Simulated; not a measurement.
Runs of the program on LaGe3Rh. Symmetry: I4mm, No. 107, tetragonal system. Conventional cell: a = 4.432 Å, b = 4.432 Å, c = 10.101 Å, α = 90.00°, β = 90.00°, γ = 90.00°. La (site symmetry 4mm) has 12 Ge at 3.23 to 3.46 Å and 5 Rh at 3.43 to 3.53 Å as nearest neighbours. Rh (site symmetry 4mm) is surrounded by 5 Ge at 2.41 to 2.45 Å. Ge (site symmetry 4mm) has 1 Rh at 2.41 Å and 4 Ge at 2.73 Å as nearest neighbours. Ge (site symmetry 2mm) has 2 Rh at 2.45 Å and 2 Ge at 2.73 Å as nearest neighbours. The cell is a database's computed one.

| task | level | cell | points for each segment of the path | gap on the mesh (eV) | pressure (GPa) | relaxed volume (Å³/atom) | largest force (eV/Å) |
| --- | --- | --- | --- | --- | --- | --- | --- |
| relaxation of cell and atoms | LDA | relaxed | - | none | 0.0 | (b) | 0.01 |
| relaxation of cell and atoms | revPBE | relaxed | - | none | 0.0 | 20.54 | - |
| relaxation of cell and atoms | BLYP | relaxed | - | none | 0.0 | 21.56 | - |
| band structure | PBEsol | as given | 14 | none | -2.5 | - | (a) |
| relaxation of cell and atoms | PBEsol | relaxed | - | none | 0.0 | 19.38 | - |

Alike in all rows: potentials or basis built-in PAW; no spin polarisation; k mesh 7 × 7 × 7; cutoff (eV) 420; smearing fermi-dirac 0.05 eV.

Question: Estimate the missing entries.

Answer: (a) 0.06; (b) 18.94.

Caveats: the PAW data sets come from PBE, with cores solved anew for the run's functional, which leaves a small shift of forces and pressure; the plane-wave basis is chosen anew once the cell has moved, so the energies of steps on either side of that aren't comparable (some runs); spin-orbit coupling is left out, which moves the levels of the heavy elements (some runs).

A k mesh can miss the band edges, and the runs leave out spin-orbit coupling on Ge, La, Rh.

A gap of «none» marks a metal or a gap under the smearing width.

Runs at the PBE level aren't shown here.

Wall times with 5 atoms in the input: PBEsol band structure, 29 s; PBEsol cell relaxation, 54 s; LDA cell relaxation, 55 s; revPBE cell relaxation, 62 s; BLYP cell relaxation, 81 s. They ran on 2 threads of Arm Neoverse V2. Launch command: `dft run input.yaml --threads 2 --pin off --max-ram 5632MiB --backend cpu --events-out ev --progress --plain --runs-dir out`. Each time covers all that its run computed. The hosts were shared, and the program was a development build.
